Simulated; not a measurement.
Crystal: Ni3Sb.

```xyz
4
Lattice="0.0000 2.9321 2.9321 2.9321 0.0000 2.9321 2.9321 2.9321 0.0000" Properties=species:S:1:pos:R:3 pbc="T T T"
Sb    0.0000    0.0000    0.0000
Ni    4.3981    4.3981    4.3981
Ni    1.4660    1.4660    1.4660
Ni    2.9321    2.9321    2.9321
```

The cell comes from a database or a generator and needn't be the stable form of this composition.

| Property | Result |
| --- | --- |
| Program | unnamed code |
| Task | single point |
| Functional | PBE |
| Potentials or basis | built-in PAW |
| Cutoff | 420 eV (not typed: the program's choice for these potentials) |
| k mesh | 8 × 8 × 8 |
| Occupations | fermi-dirac, width 0.05 eV |
| Spin | collinear spin, ferromagnetic start |
| Starting moments | [0.0, 1.0, 1.0, 1.0] μB |

On this cell: pressure 6.6 GPa; largest force zero by symmetry; net moment 0.00 μB per cell; band gap on the k mesh none (metal or under the smearing width).

The same run follows on a disturbed copy (atoms moved at random, drawn with an rms of 0.05 Å):

```xyz
4
Lattice="0.0000 2.9321 2.9321 2.9321 0.0000 2.9321 2.9321 2.9321 0.0000" Properties=species:S:1:pos:R:3 pbc="T T T"
Sb    0.0384   -0.0040    0.0196
Ni    4.3907    4.4268    4.3575
Ni    1.4217    1.4623    1.4248
Ni    2.8929    2.9401    2.9805
```

What changes?

The energy (extrapolated to zero smearing) moves by +17.8 meV/atom; pressure 7.5 GPa; largest force 0.966 eV/Å; net moment 0.00 μB per cell; band gap on the k mesh none (metal or under the smearing width).

Forces in eV/Å, atoms in the order of the input:
```
Sb  -0.752  0.129 -0.592
Ni   0.164 -0.298  0.568
Ni   0.395  0.118  0.532
Ni   0.193  0.051 -0.508
```

Stress tensor (GPa, compression positive):
```
 7.57 -0.06  0.58
-0.06  7.65  0.08
 0.58  0.08  7.19
```

Caveats: the starting moments weren't kept.

Of two timed runs behind this (PBE single point; inputs of 4 atoms), the shorter took 9.2 s of wall time and the longer 1.9 min, on 2 threads of Arm Neoverse V1. Launch command: `dft run input.yaml --threads 2 --pin off --max-ram 5120MiB --backend cpu --events-out ev --progress --plain --runs-dir out`. The hosts were shared with other jobs. The program was a development build.
